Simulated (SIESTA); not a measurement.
NbC (Niobocarbide):

```xyz
2
Lattice="0.0000 2.2346 2.2346 2.2346 0.0000 2.2346 2.2346 2.2346 0.0000" Properties=species:S:1:pos:R:3 pbc="T T T"
Nb    0.0000    0.0000    0.0000
C     2.2346    2.2346    2.2346
```

Base run:

```yaml
Program: SIESTA 5.4.2
Functional: PBE
Potentials_or_basis: PseudoDojo 0.4 standard (PBE files)
Basis: DZP (energy shift 0.003 Ry; two zetas on semicore shells)
Grid_cutoff: 800 Ry
Energy_shift: 0.003 Ry
k_mesh: 10 × 10 × 10
Occupations: fermi-dirac, width 0.05 eV
Spin: no spin polarisation
```

Its results: band gap on the k mesh none (metal or under the smearing width); pressure 7.6 GPa.

Question: After a change of settings the same cell gave: band gap on the k mesh none (metal or under the smearing width); pressure 6.2 GPa. Which change was it?
A. basis from DZP (energy shift 0.003 Ry; two zetas on semicore shells) to SZP (energy shift 0.003 Ry)
B. basis from DZP (energy shift 0.003 Ry; two zetas on semicore shells) to TZDP (energy shift 0.003 Ry; two zetas on semicore shells)
C. basis from DZP (energy shift 0.003 Ry; two zetas on semicore shells) to DZ (energy shift 0.003 Ry; two zetas on semicore shells)
D. functional from PBE to LDA; potentials or basis from PseudoDojo 0.4 standard (PBE files) to PseudoDojo 0.4 standard (LDA files)

Answer: B.

Caveats: the basis of atomic orbitals isn't converged, which shifts pressures, moduli and gaps.

Wall-clock times with 2 atoms in the input: PBE single point (7 runs), 23 s to 3.3 min each on one thread of Intel Xeon 6975P-C (Granite Rapids); LDA band structure, 1.7 min on one thread of Arm Neoverse V1. Launch command of the longest: `siesta < NbC.fdf > NbC.out 2>&1`. This isn't a like-for-like benchmark. The hosts were shared, so the times are rough.
